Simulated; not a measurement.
**CrCdF6, relaxation**

Launch command:

```bash
dft run input.yaml --threads 2 --pin off --max-ram 4096MiB --backend cpu --events-out ev --progress --plain --runs-dir out
```

Input:

```yaml
crystal:
  lattice:
    - [2.53779923, 1.46519888, 4.63288581]
    - [-2.53779923, 1.46519888, 4.63288581]
    - [0.0, -2.93039776, 4.63288581]
  atoms:
    - { symbol: Cd, position: [0.5, 0.5, 0.5] }
    - { symbol: Cr, position: [0.0, 0.0, 0.0] }
    - { symbol: F, position: [0.22, 0.63, 0.925] }
    - { symbol: F, position: [0.925, 0.22, 0.63] }
    - { symbol: F, position: [0.63, 0.925, 0.22] }
    - { symbol: F, position: [0.78, 0.37, 0.075] }
    - { symbol: F, position: [0.075, 0.78, 0.37] }
    - { symbol: F, position: [0.37, 0.075, 0.78] }
kpoints:
  mp_grid: { grid: [4, 4, 4], shift: [0, 0, 0] }
magnetization:
  spin_polarized: true
scf:
  occupations: { method: fermi_dirac }
  lower_state_search: "off"
hamiltonian:
  pseudopotentials: { kind: paw }
  xc: r2scan
  hubbard:
    projectors: all-electron-ortho-atomic
    sites: [{ species: Cr, l: d, u_eff: 2.87 }]
basis:
  ecutwfc: 500
  fft_grid_basis: typed
relax:
  max_steps: 40
  cell: { p_target: 0.0 }
output:
  forces: true
  stress: true
  eigenvalues: true
  bader: true
  populations: true
  elf: true
  write_potential: true
  volumetric_format: npy
  dos:
    e_range: [-12, 8]
    de: 0.05
    projected: { site_lists: { Cd: [Cd], Cr: [Cr], F: [F] } }
  write_density: true
checkpoint:
  read: saved_state
```

Origin of the cell: a database entry, scaled a little.

The smearing width isn't typed, so it takes its default of 0.1 eV.

The saved state is a converged single point of the same cell, with its larger moments on Cr2 up.

Steps («new basis» is an SCF on plane waves selected anew at the same cell):

```json
{"step": "1", "ΔF (meV/atom)": "0.0", "max force component (eV/Å)": "0.127", "P (GPa)": "2.36", "volume (Å³)": "103.36", "SCF iterations": "9", "step was": "accepted"}
{"step": "2", "ΔF (meV/atom)": "-2.9", "max force component (eV/Å)": "0.035", "P (GPa)": "0.58", "volume (Å³)": "105.82", "SCF iterations": "7", "step was": "accepted"}
{"step": "3", "ΔF (meV/atom)": "-3.0", "max force component (eV/Å)": "0.008", "P (GPa)": "0.06", "volume (Å³)": "106.51", "SCF iterations": "6", "step was": "accepted"}
{"step": "4", "ΔF (meV/atom)": "-3.0", "max force component (eV/Å)": "0.002", "P (GPa)": "-0.01", "volume (Å³)": "106.62", "SCF iterations": "6", "step was": "accepted"}
{"step": "5", "ΔF (meV/atom)": "-3.4", "max force component (eV/Å)": "0.002", "P (GPa)": "-0.04", "volume (Å³)": "106.62", "SCF iterations": "7", "step was": "new basis"}
```

Step 1, with forces in eV/Å:

```xyz
8
Lattice="2.538 1.465 4.633 -2.538 1.465 4.633 0.000 -2.930 4.633" Properties=species:S:1:pos:R:3:forces:R:3 pbc="T T T" step=1
Cd    0.000    0.000    6.949    0.000    0.000    0.000
Cr    0.000    0.000    0.000    0.000    0.000    0.000
F    -1.040   -1.465    8.223   -0.052   -0.116   -0.051
F     1.789   -0.168    8.223    0.127    0.013   -0.051
F    -0.749    1.634    8.223   -0.075    0.103   -0.051
F     1.040    1.465    5.675    0.052    0.116    0.051
F    -1.789    0.168    5.675   -0.127   -0.013    0.051
F     0.749   -1.634    5.675    0.075   -0.103    0.051
```

Step 2, with forces in eV/Å:

```xyz
8
Lattice="2.555 1.475 4.679 -2.555 1.475 4.679 0.000 -2.950 4.679" Properties=species:S:1:pos:R:3:forces:R:3 pbc="T T T" step=2
Cd    0.000    0.000    7.018    0.000    0.000    0.000
Cr    0.000    0.000    0.000    0.000    0.000    0.000
F    -1.065   -1.474    8.300    0.021   -0.013   -0.035
F     1.809   -0.185    8.300    0.001    0.025   -0.035
F    -0.744    1.659    8.300   -0.022   -0.012   -0.035
F     1.065    1.474    5.737   -0.021    0.013    0.035
F    -1.809    0.185    5.737   -0.001   -0.025    0.035
F     0.744   -1.659    5.737    0.022    0.012    0.035
```

Step 5, with forces in eV/Å:

```xyz
8
Lattice="2.559 1.477 4.701 -2.559 1.477 4.701 0.000 -2.955 4.701" Properties=species:S:1:pos:R:3:forces:R:3 pbc="T T T" step=5
Cd    0.000    0.000    7.051    0.000    0.000    0.000
Cr    0.000    0.000    0.000    0.000    0.000    0.000
F    -1.069   -1.472    8.338   -0.001    0.002    0.000
F     1.810   -0.190    8.338   -0.001   -0.002    0.000
F    -0.740    1.662    8.338    0.002    0.000    0.000
F     1.069    1.472    5.764    0.001   -0.002    0.000
F    -1.810    0.190    5.764    0.001    0.002    0.000
F     0.740   -1.662    5.764   -0.002    0.000    0.000
```

```
Free energy lowered by                                  : 3.4 meV/atom
Volume change                                           : 3.15 %
Final pressure                                          : -0.04 GPa
Relaxation steps listed                                 : 5
Site moments at the end (small spheres, which read low) : Cr2 +1.7 μB
Total moment                                            : 2.00 μB
```

Caveats: the magnetic state was chosen at the start cell and may not be the lowest after relaxing; the relaxation held the start's symmetry, so the end may be a saddle point.

Time: 100 s on 2 threads of Arm Neoverse V1 (shared host), peak memory 0.99 GiB, from a saved density.
